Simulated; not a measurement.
# Energy landscape near a AlCu structure

Level of theory: DFT PBEsol, scalar-relativistic, plane waves, PAW.

Settings: cutoff 420 eV, Γ-centred mesh 12×12×12 on the computed 2-atom cell, Gaussian smearing of 0.10 eV; no spin polarisation.

Reference cell:

```xyz
2
Lattice="2.9975 0.0000 0.0000 0.0000 2.9975 0.0000 0.0000 0.0000 2.9975" Properties=species:S:1:pos:R:3 pbc="T T T"
Al    0.0000    0.0000    0.0000
Cu    1.4988    1.4988    1.4988
```

Each variant moves atoms of this cell by the vectors given, if any (Å), and then applies a symmetric strain (tensor components, Cartesian axes). The reference cell isn't relaxed at this level. Energies are per atom at zero smearing, counted from the lowest variant. Pressure is positive in compression.

1. strain (xx yy zz yz xz xy, %) 5.51 2.89 2.89 2.00 0.97 -0.97; moves: Al1 (0.000, 0.106, 0.106); Cu2 (0.000, -0.106, -0.106)
2. strain (xx yy zz yz xz xy, %) -2.50 -2.50 -2.50 1.00 1.00 -1.00
3. strain (xx yy zz yz xz xy, %) -1.99 7.01 -1.99 0.00 0.00 0.00; moves: Al1 (0.000, -0.030, 0.000); Cu2 (0.000, 0.030, 0.000)

```
result  ΔE (meV/atom) P (GPa) largest force (eV/Å)
     A          140.0   -10.71                  0.62
     B           20.3    -7.11                  0.22
     C            0.0     4.94                  0.00
```

Q: Which variant gave which result?

A: A is 1, B is 3, C is 2. The pressure falls as the cell grows: from the smallest volume to the largest the variants are 2, 3, 1.

Time and hardware: 3 timed runs behind this (PBEsol single point; inputs of 2 atoms) took 3.8 to 19 s of wall time each, on one thread (processor not recorded). The program was a development build.
